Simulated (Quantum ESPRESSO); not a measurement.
# PbO (Litharge) (P4/nmm) in Quantum ESPRESSO: a series of runs

Aim: see how the results for PbO (Litharge) move with the level of theory and the settings. Levels: r2SCAN, PBEsol. Tasks: band structure, relaxation of the atoms.

Program: Quantum ESPRESSO 7.5. These are calculated values, not measurements. Logs are shortened: lines on timing, memory, paths and dates and some standing lists are left out, and cuts for length are marked.

### Step 1. The crystal as given

It takes space group P4/nmm (No. 129, tetragonal). Conventional cell: a = 3.990 Å, b = 3.990 Å, c = 5.010 Å, α = 90.00°, β = 90.00°, γ = 90.00°. Pb (site symmetry 4mm) is surrounded by 4 O at 2.33 Å. O (site symmetry -4m2) has 4 Pb at 2.33 Å as nearest neighbours.

### Step 2. Band structure, r2SCAN

File pw.in:

```
&CONTROL
  calculation = 'scf'
  prefix = 'pwscf'
  outdir = './tmp'
  pseudo_dir = './pseudo'
  tprnfor = .true.
  tstress = .true.
  disk_io = 'low'
/
&SYSTEM
  ibrav = 0
  celldm(1) = 8
  nat = 4
  ntyp = 2
  ecutwfc = 88
  nbnd = 28
  input_dft = 'r2scan'
  occupations = 'smearing'
  smearing = 'fd'
  degauss = 0.00367493
  nosym = .true.
/
&ELECTRONS
  conv_thr = 1d-08
  electron_maxstep = 120
  mixing_beta = 0.5
/
ATOMIC_SPECIES
Pb   207.2000 Pb_ONCV_PBE-1.2.upf
O     15.9990 O_ONCV_PBE-1.2.upf
CELL_PARAMETERS alat
  0.9425009046571   0.0000000000000   0.0000000000000
  0.0000000000000   0.9425009046571   0.0000000000000
  0.0000000000000   0.0000000000000   1.1834409855469
ATOMIC_POSITIONS crystal
Pb     0.5000000000    0.0000000000    0.7600000000
Pb     0.0000000000    0.5000000000    0.2400000000
O      0.5000000000    0.5000000000    0.0000000000
O      0.0000000000    0.0000000000    0.0000000000
K_POINTS automatic
6 6 5 0 0 0
```

File bands.in:

```
&CONTROL
  calculation = 'bands'
  prefix = 'pwscf'
  outdir = './tmp'
  pseudo_dir = './pseudo'
  disk_io = 'low'
  verbosity = 'high'
/
&SYSTEM
  ibrav = 0
  celldm(1) = 8
  nat = 4
  ntyp = 2
  ecutwfc = 88
  nbnd = 28
  input_dft = 'r2scan'
  occupations = 'smearing'
  smearing = 'fd'
  degauss = 0.00367493
  nosym = .true.
/
&ELECTRONS
  conv_thr = 1d-08
  electron_maxstep = 120
  mixing_beta = 0.5
  diago_full_acc = .true.
  startingwfc = 'random'
/
ATOMIC_SPECIES
Pb   207.2000 Pb_ONCV_PBE-1.2.upf
O     15.9990 O_ONCV_PBE-1.2.upf
CELL_PARAMETERS alat
  0.9425009046571   0.0000000000000   0.0000000000000
  0.0000000000000   0.9425009046571   0.0000000000000
  0.0000000000000   0.0000000000000   1.1834409855469
ATOMIC_POSITIONS crystal
Pb     0.5000000000    0.0000000000    0.7600000000
Pb     0.0000000000    0.5000000000    0.2400000000
O      0.5000000000    0.5000000000    0.0000000000
O      0.0000000000    0.0000000000    0.0000000000
K_POINTS crystal
60
 0.0000000000  0.0000000000  0.0000000000 1
 0.0000000000  0.0833333333  0.0000000000 1
 0.0000000000  0.1666666667  0.0000000000 1
 0.0000000000  0.2500000000  0.0000000000 1
 0.0000000000  0.3333333333  0.0000000000 1
 0.0000000000  0.4166666667  0.0000000000 1
 0.0000000000  0.5000000000  0.0000000000 1
 0.0833333333  0.5000000000  0.0000000000 1
 0.1666666667  0.5000000000  0.0000000000 1
 0.2500000000  0.5000000000  0.0000000000 1
 0.3333333333  0.5000000000  0.0000000000 1
 0.4166666667  0.5000000000  0.0000000000 1
 0.5000000000  0.5000000000  0.0000000000 1
 0.4375000000  0.4375000000  0.0000000000 1
 0.3750000000  0.3750000000  0.0000000000 1
 0.3125000000  0.3125000000  0.0000000000 1
 0.2500000000  0.2500000000  0.0000000000 1
 0.1875000000  0.1875000000  0.0000000000 1
 0.1250000000  0.1250000000  0.0000000000 1
 0.0625000000  0.0625000000  0.0000000000 1
 0.0000000000  0.0000000000  0.0000000000 1
 0.0000000000  0.0000000000  0.1250000000 1
 0.0000000000  0.0000000000  0.2500000000 1
 0.0000000000  0.0000000000  0.3750000000 1
 0.0000000000  0.0000000000  0.5000000000 1
 0.0000000000  0.0833333333  0.5000000000 1
 0.0000000000  0.1666666667  0.5000000000 1
 0.0000000000  0.2500000000  0.5000000000 1
 0.0000000000  0.3333333333  0.5000000000 1
 0.0000000000  0.4166666667  0.5000000000 1
 0.0000000000  0.5000000000  0.5000000000 1
 0.0833333333  0.5000000000  0.5000000000 1
 0.1666666667  0.5000000000  0.5000000000 1
 0.2500000000  0.5000000000  0.5000000000 1
 0.3333333333  0.5000000000  0.5000000000 1
 0.4166666667  0.5000000000  0.5000000000 1
 0.5000000000  0.5000000000  0.5000000000 1
 0.4500000000  0.4500000000  0.5000000000 1
 0.4000000000  0.4000000000  0.5000000000 1
 0.3500000000  0.3500000000  0.5000000000 1
 0.3000000000  0.3000000000  0.5000000000 1
 0.2500000000  0.2500000000  0.5000000000 1
 0.2000000000  0.2000000000  0.5000000000 1
 0.1500000000  0.1500000000  0.5000000000 1
 0.1000000000  0.1000000000  0.5000000000 1
 0.0500000000  0.0500000000  0.5000000000 1
 0.0000000000  0.0000000000  0.5000000000 1
 0.0000000000  0.5000000000  0.0000000000 1
 0.0000000000  0.5000000000  0.0833333333 1
 0.0000000000  0.5000000000  0.1666666667 1
 0.0000000000  0.5000000000  0.2500000000 1
 0.0000000000  0.5000000000  0.3333333333 1
 0.0000000000  0.5000000000  0.4166666667 1
 0.0000000000  0.5000000000  0.5000000000 1
 0.5000000000  0.5000000000  0.0000000000 1
 0.5000000000  0.5000000000  0.1000000000 1
 0.5000000000  0.5000000000  0.2000000000 1
 0.5000000000  0.5000000000  0.3000000000 1
 0.5000000000  0.5000000000  0.4000000000 1
 0.5000000000  0.5000000000  0.5000000000 1
```

Potentials or basis: SG15 PBE 1.2.

Run with:

```bash
$ OMP_NUM_THREADS=1 mpirun -n 4 pw.x -nk 2 -in pw.in > pw.out
$ OMP_NUM_THREADS=1 mpirun -n 4 pw.x -nk 4 -in bands.in > bands.out
```

pw.out:

```text
This program is part of the open-source Quantum ESPRESSO suite
     for quantum simulation of materials; please cite
         "P. Giannozzi et al., J. Phys.:Condens. Matter 21 395502 (2009);
         "P. Giannozzi et al., J. Phys.:Condens. Matter 29 465901 (2017);
         "P. Giannozzi et al., J. Chem. Phys. 152 154105 (2020);
     in publications or presentations arising from this work. More details at

     IMPORTANT: XC functional enforced from input :
     Exchange-correlation= R2SCAN
                           (   0   0   0   0   0 497 498)
     Any further DFT definition will be discarded
     Please, verify this is what you really want
[... 5 lines left out ...]
     --------------------
     sticks:   dense  smooth     PW     G-vecs:    dense   smooth      PW
     Min         798     798    220                29990    29990    4571
     Max         799     799    221                29991    29991    4572
     Sum        1597    1597    441                59981    59981    9143

     Using Slab Decomposition

     bravais-lattice index     =            0
     lattice parameter (alat)  =       8.0000  a.u.
     unit-cell volume          =     538.2451 (a.u.)^3
     number of atoms/cell      =            4
     number of atomic types    =            2
     number of electrons       =        40.00
     number of Kohn-Sham states=           28
     kinetic-energy cutoff     =      88.0000  Ry
     charge density cutoff     =     352.0000  Ry
     scf convergence threshold =      1.0E-08
     mixing beta               =       0.5000
     number of iterations used =            8  plain     mixing
     Exchange-correlation= R2SCAN
                           (   0   0   0   0   0 497 498)

     celldm(1)=   8.000000  celldm(2)=   0.000000  celldm(3)=   0.000000
     celldm(4)=   0.000000  celldm(5)=   0.000000  celldm(6)=   0.000000

     crystal axes: (cart. coord. in units of alat)
               a(1) = (   0.942501   0.000000   0.000000 )
               a(2) = (   0.000000   0.942501   0.000000 )
               a(3) = (   0.000000   0.000000   1.183441 )

     reciprocal axes: (cart. coord. in units 2 pi/alat)
               b(1) = (  1.061007  0.000000  0.000000 )
               b(2) = (  0.000000  1.061007  0.000000 )
               b(3) = (  0.000000  0.000000  0.844994 )

     PseudoPot. # 1 for Pb read from file:
     Pb_ONCV_PBE-1.2.upf
     Pseudo is Norm-conserving, Zval = 14.0
     Generated using ONCVPSP code by D. R. Hamann
     Using radial grid of  602 points,  8 beta functions with:
                l(1) =   0
                l(2) =   0
                l(3) =   1
                l(4) =   1
                l(5) =   2
                l(6) =   2
                l(7) =   3
                l(8) =   3

     PseudoPot. # 2 for O  read from file:
     O_ONCV_PBE-1.2.upf
     Pseudo is Norm-conserving, Zval =  6.0
     Generated using ONCVPSP code by D. R. Hamann
     Using radial grid of  602 points,  4 beta functions with:
                l(1) =   0
                l(2) =   0
                l(3) =   1
                l(4) =   1

     atomic species   valence    mass     pseudopotential
     Pb               14.00   207.20000     Pb( 1.00)
     O                 6.00    15.99900     O ( 1.00)

     No symmetry found

   Cartesian axes

     site n.     atom                  positions (alat units)
         1        Pb     tau(   1) = (   0.4712505   0.0000000   0.8994151  )
         2        Pb     tau(   2) = (   0.0000000   0.4712505   0.2840258  )
         3        O      tau(   3) = (   0.4712505   0.4712505   0.0000000  )
         4        O      tau(   4) = (   0.0000000   0.0000000   0.0000000  )

     number of k points=    92  Fermi-Dirac smearing, width (Ry)=  0.0037
                       cart. coord. in units 2pi/alat
        k(    1) = (   0.0000000   0.0000000   0.0000000), wk =   0.0111111
        k(    2) = (   0.0000000   0.0000000   0.1689987), wk =   0.0222222
        k(    3) = (   0.0000000   0.0000000   0.3379974), wk =   0.0222222
        k(    4) = (   0.0000000   0.1768345   0.0000000), wk =   0.0222222
        k(    5) = (   0.0000000   0.1768345   0.1689987), wk =   0.0222222
        k(    6) = (   0.0000000   0.1768345   0.3379974), wk =   0.0222222
[... 84 lines left out ...]
        k(   91) = (  -0.5305035  -0.5305035   0.1689987), wk =   0.0222222
        k(   92) = (  -0.5305035  -0.5305035   0.3379974), wk =   0.0222222

     Dense  grid:    59981 G-vectors     FFT dimensions: (  45,  45,  60)

     WARNING: libxc functional with ID  497 depends
      on external parameters: check the user_guide of
      QE if you need to modify them or to check their
      default values.

     WARNING: libxc functional with ID  498 depends
      on external parameters: check the user_guide of
      QE if you need to modify them or to check their
      default values.

     Initial potential from superposition of free atoms

     starting charge      39.7940, renormalised to      40.0000
     Starting wfcs are random

     Self-consistent Calculation

     iteration #  1     ecut=    88.00 Ry     beta= 0.50
     Davidson diagonalization with overlap
     ethr =  1.00E-02,  avg # of iterations =  9.2

     total energy              =    -287.89426927 Ry
     estimated scf accuracy    <      48.61341783 Ry

     iteration #  2     ecut=    88.00 Ry     beta= 0.50
     Davidson diagonalization with overlap
     ethr =  1.00E-02,  avg # of iterations =  1.5
[... 71 lines left out ...]
     total energy              =    -288.43766113 Ry
     estimated scf accuracy    <       0.00000006 Ry

     iteration # 13     ecut=    88.00 Ry     beta= 0.50
     Davidson diagonalization with overlap
     ethr =  1.54E-10,  avg # of iterations =  1.0

     End of self-consistent calculation

          k = 0.0000 0.0000 0.0000 (  7469 PWs)   bands (ev):

   -10.2815  -9.4735  -6.6556  -6.6556  -6.5985  -6.5624  -6.4716  -6.4276
    -6.4063  -6.4063  -6.3660  -5.4393   1.5577   1.9304   4.9369   4.9369
     7.5095   7.5479   7.5479   8.9958  11.6743  14.9482  15.0594  15.0594
    15.9964  15.9964  17.0952  17.9762

          k = 0.0000 0.0000 0.1690 (  7488 PWs)   bands (ev):

   -10.2733  -9.4694  -6.6378  -6.6378  -6.5812  -6.5764  -6.4624  -6.4351
    -6.4279  -6.4279  -6.3754  -5.4303   0.7144   2.9985   4.9964   4.9964
     7.4977   7.5378   7.5378   8.7960  11.4223  14.1768  14.1768  14.4928
    17.0130  17.0130  17.2819  18.2021
[... 554 lines left out ...]
          k =-0.5305 0.1768 0.3380 (  7504 PWs)   bands (ev):

    -9.7972  -9.7968  -6.5894  -6.5893  -6.5219  -6.5214  -6.4308  -6.4303
    -6.3921  -6.3921  -5.8937  -5.8935   1.2360   1.2361   5.1154   5.1160
     6.9980   6.9980   7.7824   7.7833  12.5953  12.5957  14.6766  14.6768
    16.7150  16.7151  20.1360  20.1360

          k =-0.5305 0.1768-0.3380 (  7504 PWs)   bands (ev):

    -9.7972  -9.7968  -6.5894  -6.5893  -6.5219  -6.5214  -6.4308  -6.4303
    -6.3921  -6.3921  -5.8937  -5.8935   1.2360   1.2361   5.1154   5.1160
     6.9980   6.9980   7.7824   7.7833  12.5953  12.5957  14.6766  14.6768
    16.7150  16.7151  20.1360  20.1360

          k =-0.5305 0.1768-0.1690 (  7504 PWs)   bands (ev):

    -9.7951  -9.7947  -6.5688  -6.5686  -6.5188  -6.5185  -6.4500  -6.4497
    -6.3972  -6.3971  -5.9170  -5.9169   1.2528   1.2528   5.4255   5.4262
     6.8621   6.8623   7.6433   7.6438  12.4202  12.4205  14.8748  14.8750
    16.9219  16.9221  19.0822  19.0822

          k =-0.5305 0.3537 0.0000 (  7508 PWs)   bands (ev):

    -9.7631  -9.7627  -6.5460  -6.5460  -6.4844  -6.4842  -6.4082  -6.4080
    -6.3885  -6.3884  -5.9248  -5.9247   0.8164   0.8164   5.6716   5.6728
     7.1222   7.1223   7.8760   7.8761  11.2811  11.2812  14.7320  14.7322
    17.4174  17.4178  18.1642  18.1643
[... 8 lines left out ...]
          k =-0.5305 0.3537 0.3380 (  7496 PWs)   bands (ev):

    -9.7656  -9.7652  -6.5428  -6.5428  -6.4717  -6.4712  -6.4528  -6.4527
    -6.4218  -6.4215  -5.8231  -5.8229   0.8655   0.8655   5.0820   5.0829
     7.1822   7.1826   7.8585   7.8585  12.6374  12.6378  14.1237  14.1240
    16.0695  16.0695  20.2295  20.2296

          k =-0.5305 0.3537-0.3380 (  7496 PWs)   bands (ev):

    -9.7656  -9.7652  -6.5428  -6.5428  -6.4717  -6.4712  -6.4528  -6.4527
    -6.4218  -6.4215  -5.8231  -5.8229   0.8655   0.8655   5.0820   5.0829
     7.1822   7.1826   7.8585   7.8585  12.6374  12.6378  14.1237  14.1240
    16.0695  16.0695  20.2295  20.2296

          k =-0.5305 0.3537-0.1690 (  7510 PWs)   bands (ev):

    -9.7640  -9.7637  -6.5414  -6.5413  -6.4805  -6.4803  -6.4343  -6.4342
    -6.3977  -6.3975  -5.8830  -5.8828   0.8348   0.8348   5.4097   5.4107
     7.2002   7.2005   7.8578   7.8579  11.6395  11.6397  14.6868  14.6871
    16.8464  16.8466  18.7511  18.7512

          k =-0.5305-0.5305 0.0000 (  7536 PWs)   bands (ev):

    -9.7488  -9.7484  -6.5578  -6.5578  -6.4366  -6.4366  -6.3982  -6.3982
    -6.3704  -6.3702  -5.9262  -5.9260   0.5914   0.5914   5.7317   5.7331
     7.2464   7.2464   8.1899   8.1899  10.5771  10.5771  14.7149  14.7149
    17.3441  17.3448  18.4678  18.4678

          k =-0.5305-0.5305 0.1690 (  7484 PWs)   bands (ev):

    -9.7495  -9.7492  -6.5428  -6.5428  -6.4365  -6.4365  -6.4165  -6.4163
    -6.4088  -6.4088  -5.8692  -5.8691   0.6173   0.6173   5.5547   5.5560
     7.0466   7.0466   8.1889   8.1889  11.1464  11.1465  14.9073  14.9073
    16.4036  16.4041  18.9932  18.9932

          k =-0.5305-0.5305 0.3380 (  7468 PWs)   bands (ev):

    -9.7508  -9.7504  -6.5102  -6.5102  -6.4754  -6.4752  -6.4364  -6.4364
    -6.4341  -6.4341  -5.7927  -5.7925   0.6608   0.6608   5.3054   5.3067
     6.7459   6.7459   8.1873   8.1873  12.4791  12.4796  14.6838  14.6839
    15.1469  15.1469  20.3114  20.3114

     the Fermi energy is     9.7985 ev

!    total energy              =    -288.43766114 Ry
     estimated scf accuracy    <          2.5E-09 Ry
     smearing contrib. (-TS)   =      -0.00000000 Ry
     internal energy E=F+TS    =    -288.43766114 Ry

     The total energy is F=E-TS. E is the sum of the following terms:
     one-electron contribution =     -90.95626272 Ry
     hartree contribution      =      70.59312520 Ry
     xc contribution           =     -40.93652040 Ry
     ewald contribution        =    -227.13800322 Ry

     convergence has been achieved in  13 iterations

     Forces acting on atoms (cartesian axes, Ry/au):

     atom    1 type  1   force =    -0.00000013    0.00000002    0.01618868
     atom    2 type  1   force =     0.00000007    0.00000002   -0.01618817
     atom    3 type  2   force =     0.00000007   -0.00000004   -0.00000017
     atom    4 type  2   force =    -0.00000001    0.00000001   -0.00000034

     Total force =     0.022894     Total SCF correction =     0.000013

     Computing stress (Cartesian axis) and pressure

          total   stress  (Ry/bohr**3)                   (kbar)     P=       -5.49
  -0.00001991   0.00000000  -0.00000000           -2.93        0.00       -0.00
   0.00000000  -0.00001991   0.00000000            0.00       -2.93        0.00
  -0.00000000   0.00000000  -0.00007218           -0.00        0.00      -10.62

=------------------------------------------------------------------------------=
   JOB DONE.
=------------------------------------------------------------------------------=
```

It took 5.5 min on 4 MPI ranks of Intel Xeon Platinum 8375C at 2.90GHz (Ice Lake), shared host; peak memory 0.64 GiB.

What came out:

```yaml
Free_energy: -3924.3943 eV
Pressure: -0.5 GPa
Largest_force: 0.416 eV/Å
Band_gap_on_the_k_mesh: 1.58 eV, indirect (least direct gap 2.39 eV)
Band_gap_along_the_path: 1.58 eV, indirect (least direct gap 2.39 eV)
```

Forces in eV/Å, atoms in the order of the input:
```
Pb   0.000  0.000  0.416
Pb   0.000  0.000 -0.416
O    0.000  0.000  0.000
O    0.000  0.000  0.000
```

Levels at the corners of the path, in eV from the valence-band top:
```
point  band 17  band 18  band 19  band 20  band 21  band 22  band 23  band 24
    Γ    -1.49    -1.45    -1.45     0.00     2.68     5.95     6.06     6.06
    X    -2.78    -2.78    -1.57    -1.57     3.71     3.71     7.04     7.04
    M    -1.75    -1.75    -0.81    -0.81     1.58     1.58     5.72     5.72
    Γ    -1.49    -1.45    -1.45     0.00     2.68     5.95     6.06     6.06
    Z    -1.52    -1.48    -1.48    -0.82     2.26     4.36     4.36     4.49
    R    -2.75    -2.75    -0.96    -0.95     3.45     3.45     6.69     6.69
    A    -2.30    -2.30    -0.81    -0.81     3.95     3.95     5.16     5.16
    Z    -1.52    -1.48    -1.48    -0.82     2.26     4.36     4.36     4.49
    X    -2.78    -2.78    -1.57    -1.57     3.71     3.71     7.04     7.04
    R    -2.75    -2.75    -0.96    -0.95     3.45     3.45     6.69     6.69
    M    -1.75    -1.75    -0.81    -0.81     1.58     1.58     5.72     5.72
    A    -2.30    -2.30    -0.81    -0.81     3.95     3.95     5.16     5.16
```

Caveat: the potentials were made for another functional, which shifts forces and pressure; spin-orbit coupling is left out, which as a rule narrows the gap of such compounds by several tenths of an eV.

### Step 3. Relaxation of the atoms, PBEsol, 18.38 Å³/atom

File pw.in:

```
&CONTROL
  calculation = 'relax'
  prefix = 'pwscf'
  outdir = './tmp'
  pseudo_dir = './pseudo'
  tprnfor = .true.
  tstress = .true.
  disk_io = 'low'
  nstep = 40
  forc_conv_thr = 0.0004
  etot_conv_thr = 1d-05
/
&SYSTEM
  ibrav = 0
  celldm(1) = 8
  nat = 4
  ntyp = 2
  ecutwfc = 45
  ecutrho = 360
  nbnd = 28
  occupations = 'smearing'
  smearing = 'fd'
  degauss = 0.00367493
/
&ELECTRONS
  conv_thr = 8d-10
  electron_maxstep = 120
  mixing_beta = 0.5
/
&IONS
  ion_dynamics = 'bfgs'
/
ATOMIC_SPECIES
Pb   207.2000 pb_pbesol_v1.uspp.F.UPF
O     15.9990 o_pbesol_v1.2.uspp.F.UPF
CELL_PARAMETERS alat
  0.9048008684708   0.0000000000000   0.0000000000000
  0.0000000000000   0.9048008684708   0.0000000000000
  0.0000000000000   0.0000000000000   1.1834409855469
ATOMIC_POSITIONS crystal
Pb     0.5000000000    0.0000000000    0.7600000000
Pb     0.0000000000    0.5000000000    0.2400000000
O      0.5000000000    0.5000000000    0.0000000000
O      0.0000000000    0.0000000000    0.0000000000
K_POINTS automatic
5 5 4 0 0 0
```

Potentials or basis: GBRV 1.5 PBEsol.

Run with:

```bash
$ OMP_NUM_THREADS=1 mpirun -n 2 pw.x -nk 2 -in pw.in > pw.out
```

Wall time 55 s (2 MPI ranks of Arm Neoverse V2, shared host); peak memory 0.32 GiB.

It converged, with:

```
Free energy               : -5336.9902 eV
Energy gained by relaxing : 4.5 meV/atom
Ionic steps               : 5
Pressure after relaxing   : 5.0 GPa
Band gap on the k mesh    : 1.15 eV, indirect (least direct gap 2.43 eV)
```

Caveat: spin-orbit coupling is left out, which as a rule narrows the gap of such compounds by several tenths of an eV; an odd mesh through Γ misses points on the zone boundary, where band edges often lie.

### Step 4. Relaxation of the atoms, PBEsol, 19.15 Å³/atom

Changes to pw.in since step 3:

```diff
@@ -14,3 +14,3 @@
   ibrav = 0
-  celldm(1) = 8
+  A = 3.9102
   nat = 4
@@ -36,8 +36,8 @@
 CELL_PARAMETERS alat
-  0.9048008684708   0.0000000000000   0.0000000000000
-  0.0000000000000   0.9048008684708   0.0000000000000
-  0.0000000000000   0.0000000000000   1.1834409855469
-ATOMIC_POSITIONS crystal
-Pb     0.5000000000    0.0000000000    0.7600000000
-Pb     0.0000000000    0.5000000000    0.2400000000
+   1.0000000000    0.0000000000    0.0000000000
+   0.0000000000    1.0000000000    0.0000000000
+   0.0000000000    0.0000000000    1.2812643855
+ATOMIC_POSITIONS alat
+Pb     0.5000000000    0.0000000000    0.9737609329
+Pb     0.0000000000    0.5000000000    0.3075034525
 O      0.5000000000    0.5000000000    0.0000000000
```

Run with:

```bash
$ OMP_NUM_THREADS=1 mpirun -n 2 pw.x -nk 2 -in pw.in > pw.out
```

Wall time 50 s (2 MPI ranks of Arm Neoverse V2, shared host); peak memory 0.34 GiB.

The run converged. Its results:

```
Free energy               : -5337.0835 eV
Energy gained by relaxing : 0.1 meV/atom
Ionic steps               : 4
Pressure after relaxing   : 2.2 GPa
Band gap on the k mesh    : 1.43 eV, indirect (least direct gap 2.44 eV)
```

Caveat: spin-orbit coupling is left out, which as a rule narrows the gap of such compounds by several tenths of an eV; an odd mesh through Γ misses points on the zone boundary, where band edges often lie.
